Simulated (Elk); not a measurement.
Si2Mo: equation of state with PBE

Si2Mo:

```
Mo Si
1.0
    -1.60000    1.60000    3.93050
     1.60000   -1.60000    3.93050
     1.60000    1.60000   -3.93050
Mo Si
1 2
Cartesian
  0.0000 0.0000 0.0000
  0.0000 0.0000 5.2433
  0.0000 0.0000 2.6177
```

```
Program             : Elk 11.2.3 (patched build)
Task                : equation of state
Functional          : PBE
Potentials or basis : APW+lo with extra local orbitals
rgkmax              : 8
k mesh              : 12 × 12 × 12
Occupations         : fermi-dirac, width 0.05 eV
Spin                : no spin polarisation
Muffin-tin radii    : Mo 2.51, Si 2.12 bohr
gmaxvr              : 16
lmaxapw             : 10
lmaxo               : 8
nrmtscf             : 1.5
nxlo                : 2
lorbcnd             : yes
nempty              : 8
epspot              : 1e-06
epsengy             : 1e-05
maxscl              : 120
tforce              : yes
```

The equilibrium volume is 13.56 Å³/atom (rough: see the caveat) and the bulk modulus at fixed shape and positions is 208 GPa (rough).

Energy against volume, from the lowest point:
| volume (Å³/atom) | energy (meV/atom) |
| --- | --- |
| 12.611 | 48.84 |
| 12.879 | 23.92 |
| 13.148 | 8.08 |
| 13.416 | 0.39 |
| 13.684 | 0.00 |
| 13.953 | 6.19 |
| 14.221 | 18.26 |

All runs of the series together: 7.7 min on 4 threads of Intel(R) Xeon(R) Platinum 8375C CPU @ 2.90GHz (Ice Lake), on a shared host.

Caveat: the basis is too light for moduli; the cell was scaled at fixed shape and fractional positions, which overstates the stiffness of a crystal with free parameters, most of all of layers and chains.
